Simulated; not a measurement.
A plane-wave DFT run (scalar-relativistic PAW potentials unless the input names others): input and command.

```yaml
crystal:
  lattice:
    - [-2.424875, 2.424875, 2.424875]
    - [2.424875, -2.424875, 2.424875]
    - [2.424875, 2.424875, -2.424875]
  atoms:
    - { symbol: Ba, position: [0.0, 0.0, 0.0] }
basis:
  ecutwfc: 420
kpoints:
  mp_grid: { grid: [1, 1, 1] }
hamiltonian:
  xc: pbe
scf:
  occupations: { method: gaussian, width: 0.1 }
  max_iter: 80
output:
  forces: true
  eigenvalues: true
  stress: true
```

```bash
dft run input.yaml --threads 1 --pin off --max-ram 1331MiB --backend cpu --events-out ev --progress --plain --runs-dir out
```

Abridged log:
```
Pseudopotentials: kind: paw
Pseudopotential: Ba, paw, valence charge 10, recommended cutoff 420 eV (normal)
Functional definition: PBE
Crystal: 1 atom, lattice volume = 57.033 Å³
Basis set: ecut = 420 eV, 1061 PW (Γ), exchange–correlation on 60×60×60 points (8 copies of the dense FFT grid, shifted against one another)
Bands: 9, of which v1, the nominal top of the filled ones, is band 5 counted from 1 (4 counted from 0)
Symmetry: 48 space group operations
Space group: Im-3m (ITA 229), of the structure as read, at distance tolerance 3.8e-5 Å
k-points: 1
Initial density: superposition of atomic densities (neutral atoms: chi_scale 0, normalization atom), corrected by the library's trained network
Initial wavefunctions: pseudopotential atomic-orbital guess
Functional: x = pbe(κ = 0.804, μ = 0.21951497), c = pbe(β = 0.06672455)
SCF iter   1: F=—  HF=-5952.120926 eV  |F-HF|=—  |Δ(HF+E_count)|=         —  Δρ=1.04e-2  dr2=4.67e-2  ethr=1.77e-3  ⟨swp⟩=6.0  Hψ=75  notcnv=0
SCF iter   2: F=—  HF=-5952.121751 eV  |F-HF|=—  |Δ(HF+E_count)|=   8.25e-4  Δρ=4.66e-3  dr2=9.51e-3  ethr=4.67e-4  ⟨swp⟩=1.0  Hψ=17  notcnv=0
SCF iter   3: F=—  HF=-5952.123613 eV  |F-HF|=—  |Δ(HF+E_count)|=   1.86e-3  Δρ=3.03e-4  dr2=3.76e-5  ethr=9.51e-5  ⟨swp⟩=2.0  Hψ=14  notcnv=0
SCF iter   4: F=—  HF=-5952.123657 eV  |F-HF|=—  |Δ(HF+E_count)|=   4.37e-5  Δρ=4.06e-5  dr2=5.46e-7  ethr=3.76e-7  ⟨swp⟩=2.0  Hψ=14  notcnv=0
SCF iter   5: F=-5952.123657 eV  HF=-5952.123658 eV  |F-HF|=2.47e-8  |Δ(HF+E_count)|=   5.47e-7  Δρ=8.39e-6  dr2=3.46e-8  ethr=5.46e-9  ⟨swp⟩=2.0  Hψ=14  notcnv=0
SCF iter   6: F=-5952.123657 eV  HF=-5952.123657 eV  |F-HF|=1.60e-10  |Δ(HF+E_count)|=   1.58e-8  Δρ=1.08e-6  dr2=3.79e-10  ethr=3.46e-10  ⟨swp⟩=4.0  Hψ=37  notcnv=0
SCF 1 converged in 6 iterations: F = -5952.123657 eV  dr2 = 3.79e-10
SCF converged after 6 iterations
Free energy (F): -5952.123657 eV
Harris-Foulkes:  -5952.123657 eV  (|F-HF|=1.60e-10)
Internal energy: -5952.123657 eV  (E = F + TS)
E sigma→0 (E₀):  -5952.123657 eV
Fermi energy:    6.181722 eV
--- Forces (eV/Å), atoms counted from 1 ---
  atom   1  Ba     0.00000000     0.00000000     0.00000000
--- Stress (GPa, compression-positive) ---
       11.046610       0.000000       0.000000
        0.000000      11.046610       0.000000
        0.000000       0.000000      11.046610
  P = ⅓ Tr σ = 11.0466 GPa (110.466 kbar)
```

Problem. Find the fault.

Solution. The fault is one k-point for a small cell (kpoints.mp_grid.grid: [12, 12, 12] → [1, 1, 1], the first being the value of the sound run). Setting it back cures it. The run converged all the same, with an energy at zero smearing 2.6 eV/atom below the reference's, pressure 11.05 GPa, largest force 0.000 eV/Å, gap on the mesh 4.77 eV, so convergence alone doesn't show that an input is right. A reference run from the same start on usual settings converged with pressure 1.01 GPa, largest force 0.000 eV/Å, no gap on the mesh.

Cost: of two timed runs behind this, the shorter took 0.43 s of wall time and the longer 2.9 s, on one thread (processor not recorded). For example: PBE single point, 2.9 s. The program was a development build.
